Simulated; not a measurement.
BPO4:

```
P O B
1.0
    -2.16600    2.16600    3.32000
     2.16600   -2.16600    3.32000
     2.16600    2.16600   -3.32000
P O B
1 4 1
Direct
  0.00000 0.00000 0.00000
  0.00700 0.60900 0.87800
  0.87100 0.99300 0.60200
  0.73100 0.12900 0.12200
  0.39100 0.26900 0.39800
  0.75000 0.25000 0.50000
```

Base run:

- Program: an electronic-structure code
- Functional: HSE06
- Potentials or basis: built-in PAW
- Cutoff: 420 eV
- Density cutoff: 1680 eV
- k mesh: 6 × 6 × 6
- Occupations: fixed
- Spin: no spin polarisation

Its results: band gap on the k mesh 9.46 eV, indirect (least direct gap 9.71 eV); largest force 1.615 eV/Å.

The run is repeated on the same cell with these changes: functional from HSE06 to PBE0; level from hse06 to pbe0. What comes out?

Band gap on the k mesh 10.23 eV, indirect (least direct gap 10.48 eV); largest force 1.623 eV/Å.

Caveats: the PAW data sets come from PBE, with cores solved anew for the run's functional, which leaves a small shift of forces and pressure; forces of over 1 eV/Å show positions far from the minimum, so gaps and moduli don't describe the material at rest.

Not every run made on this cell is shown here.

Wall-clock times with 6 atoms in the input: PBE0 band structure, 26 s; HSE06 band structure, 26 s. They ran on one NVIDIA H100 GPU, with 2 threads of AMD EPYC 7R13 (Zen 3). This isn't a like-for-like benchmark. The hosts were shared with other jobs. The program was a development build.
